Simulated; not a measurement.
# Structure relaxation of TiPd

The calculation used DFT PBE, scalar-relativistic, plane waves, PAW. Cutoff 420 eV, Γ-centred k mesh, Gaussian smearing, no spin polarisation in the final step.

The start is a database structure of TiPd, space group Pmma (No. 51).

```yaml
crystal:
  lattice:
    - [4.57045, 0.00000, 0.00000]
    - [0.00000, 2.77509, 0.00000]
    - [0.00000, 0.00000, 4.87578]
  atoms:
    - { symbol: Ti, position: [0.25000, 0.00000, 0.70248] }
    - { symbol: Ti, position: [0.75000, 0.00000, 0.29752] }
    - { symbol: Pd, position: [0.25000, 0.50000, 0.18660] }
    - { symbol: Pd, position: [0.75000, 0.50000, 0.81340] }
```

Steps on the 10×16×10 mesh (4 atoms). 4 of 5 steps are shown, and the free energy counts from the last. Trial steps that were taken back and renewals of the plane-wave basis can be among the rows.

| step | ΔF (meV/atom) | V (Å³/atom) | P (GPa) | largest force component (eV/Å) |
| --- | --- | --- | --- | --- |
| 1 | 2.7 | 15.46 | 2.98 | 0.069 |
| 2 | 2.3 | 16.01 | -2.43 | 0.012 |
| 3 | 0.1 | 15.75 | -0.09 | 0.010 |
| 5 | 0.0 | 15.74 | 0.00 | 0.002 |

A final relaxation ran on a 10×16×10 mesh. The relaxed crystal, Pmma (No. 51):

Space group Pmma (No. 51). a = 4.595 Å, b = 2.796 Å, c = 4.901 Å, α = 90.00°, β = 90.00°, γ = 90.00°
| atom | site | symmetry | x | y | z |
| --- | --- | --- | --- | --- | --- |
| Ti | 2e | mm2 | 0.2500 | 0.0000 | 0.7028 |
| Pd | 2f | mm2 | 0.2500 | 0.5000 | 0.1882 |

- Volume per atom: 15.74 Å³
- Density: 8.14 g/cm³
- Energy over the elements: -0.54 eV/atom
- Gap on the 10×16×10 mesh: 0 eV (a metal)

Formation energies are uncorrected and refer to the elements' standard structures at the same level.

The final run used a 10×16×10 mesh on its 4-atom cell and 0.10 eV smearing. For metals, differences of a few meV/atom aren't resolved.

A structure relaxed within its symmetry needn't be a true minimum.

Cost: 2 runs of about 3.4 core-minutes in all, on Arm Neoverse V1 (shared hosts).